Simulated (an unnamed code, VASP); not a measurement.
Given: the input of a run of the unnamed code on TaN.

File input.yaml:

```yaml
crystal:
  lattice:
    - [2.93800111, 0.0, 0.0]
    - [-1.46900055, 2.5443836, 0.0]
    - [0.0, 0.0, 2.88300221]
  atoms:
    - { symbol: Ta, position: [0.3333333333, 0.6666666667, 0.5] }
    - { symbol: "N", position: [0.0, 0.0, 0.0] }
hamiltonian:
  xc: pbe
  pseudopotentials: { kind: paw }
kpoints:
  mp_grid: { grid: [10, 10, 9] }
scf:
  occupations: { method: fermi_dirac, width: 0.05 }
output:
  forces: true
  stress: true
  eigenvalues: true
relax:
  f_tol: 0.01
  max_steps: 40
  cell: { stress_tol: 0.05 }
```

Potentials or basis: unnamed-code PAW.

The run is started by

```console
$ dft run input.yaml --threads 2 --pin off --max-ram 5632MiB --backend cpu --events-out ev --progress --plain --runs-dir out
```

Translate it to VASP 6.6.1. Potentials there: VASP PAW PBE potentials, release 64 (Ta_pv, N_h).

As run (the cutoff follows the program's own potentials):

Contents of INCAR:

```
SYSTEM = TaN
PREC = Accurate
ENCUT = 900
EDIFF = 1E-6
ISMEAR = -1
SIGMA = 0.05
LREAL = .False.
LASPH = .True.
NELM = 100
ALGO = Normal
ISIF = 3
LWAVE = .False.
LCHARG = .False.
GGA = PE
IBRION = 2
NSW = 60
EDIFFG = -0.01
```

File KPOINTS:

```
regular mesh
0
Gamma
  10 10 9
  0 0 0
```

Contents of POSCAR:

```
TaN
1.0
    2.9380011100      0.0000000000      0.0000000000
   -1.4690005500      2.5443836000      0.0000000000
    0.0000000000      0.0000000000      2.8830022100
Ta N
1 1
Direct
    0.3333333333      0.6666666667      0.5000000000
    0.0000000000      0.0000000000      0.0000000000
```

Potentials or basis: VASP PAW PBE potentials, release 64 (Ta_pv, N_h).

The run is started by

```sh
$ cat potpaw_PBE.64/Ta_pv/POTCAR potpaw_PBE.64/N_h/POTCAR > POTCAR
$ mpirun -np 1 vasp_std > vasp.out
```

Both were run:

|  | VASP | unnamed code | unnamed code less VASP |
| --- | --- | --- | --- |
| gap on the k mesh at the Fermi level, each at its own relaxed structure (eV) | none | none | - |
| relaxed volume (Å³/atom) | 10.93 | 10.92 | -0.014 |
| relaxed cell length with the largest relative difference (Å) | 2.899 | 2.897 | -0.0019 |
| energy change over the relaxation (meV/atom) | -3 | -2 | +0.5 |

A gap of «none» marks a metal or a gap that the smearing closes. The two sets of potentials don't hold the same shells in valence.

Caveats: the cutoff is under 1.25 times the usual one of these potentials, so pressure, stress and relaxed cells hold a basis-set (Pulay) error (VASP); the plane-wave basis is chosen anew once the cell has moved, so the energies of steps on either side of that aren't comparable (unnamed code); the pressure holds a Pulay correction of +0.5 GPa for the finite cutoff (unnamed code). PBE usually gives volumes a little too large and moduli too small. Spin-orbit coupling is left out, which matters for the levels of Ta.

Time and hardware:

|  | unnamed code | VASP |
| --- | --- | --- |
| wall time | 7.1 s | not given |
| run on | 2 threads | 1 core |
| processor | Arm Neoverse V2 | Intel Xeon 6975P-C (Granite Rapids) |
| launch command | `dft run input.yaml --threads 2 --pin off --max-ram 5632MiB --backend cpu --events-out ev --progress --plain --runs-dir out` | `mpirun -np 1 vasp_std > vasp.out` |

Each run was timed once on a shared host, so it is rough. The unnamed code's time covers its whole relaxation, of 7 steps. The unnamed code was a development build. These times show the scale of the cost.
